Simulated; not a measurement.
## Stress against strain in C

```xyz
2
Lattice="0.0000 1.7834 1.7834 1.7834 0.0000 1.7834 1.7834 1.7834 0.0000" Properties=species:S:1:pos:R:3 pbc="T T T"
C     1.7834    1.7834    1.7834
C     2.6751    2.6751    2.6751
```

Atoms are numbered in the order listed.

The cell is COD entry 9008564, as deposited and not checked against the literature; nothing was relaxed.

Theory: DFT, PBE, all-electron LAPW, scalar-relativistic.

Numerical set-up: a Γ-centred 20×20×20 k mesh, Fermi–Dirac smearing of 0.08 eV, basis error target 0.5 meV/atom, no spin polarisation.

The strain is applied along the Cartesian axes of the cell as listed (the other components stay zero). Fractional coordinates are held (clamped ions).

σ is the change of stress from the unstrained cell, whose pressure is 1.73 GPa (positive in compression); in σ tension is positive, so slopes are stress–strain coefficients at that pressure.

Only quantities that a quadratic follows smoothly over the whole series are listed; rougher ones are left out.

```csv
εxx = εyy,σzz (GPa),σxx (GPa)
-0.0300,-9.17,-40.38
-0.0200,-5.78,-25.84
0.0000,0.00,0.00
0.0100,2.45,11.43
0.0200,4.65,21.95
0.0300,6.60,31.62
```

Q: Fit the series and read off the stiffness at zero strain.

A: Least-squares fits y = p0 + p1 x + p2 x² to the rows give σzz (GPa): p1 = 262, p2 = -1400; σxx (GPa): p1 = 1200, p2 = -4800. So 2 C12 = 262 GPa and C11 + C12 = 1198 GPa.

Q: One run, at εxx = εyy = -0.0100, is withheld. Predict its row.

A: The fits give -2.77, -12.49; the run gave -2.74, -12.40.

Timing: 7 timed runs behind this (inputs of 2 atoms) took 17 to 22 s of wall time each (median 21 s), on one thread of Arm Neoverse V1 or Intel Xeon 6975P-C (Granite Rapids). Launch command of the longest: `dft run input.yaml --threads 1 --pin off --max-ram 3072MiB --backend cpu --events-out ev --progress --plain --runs-dir out`. The hosts were shared, and the program was a development build.
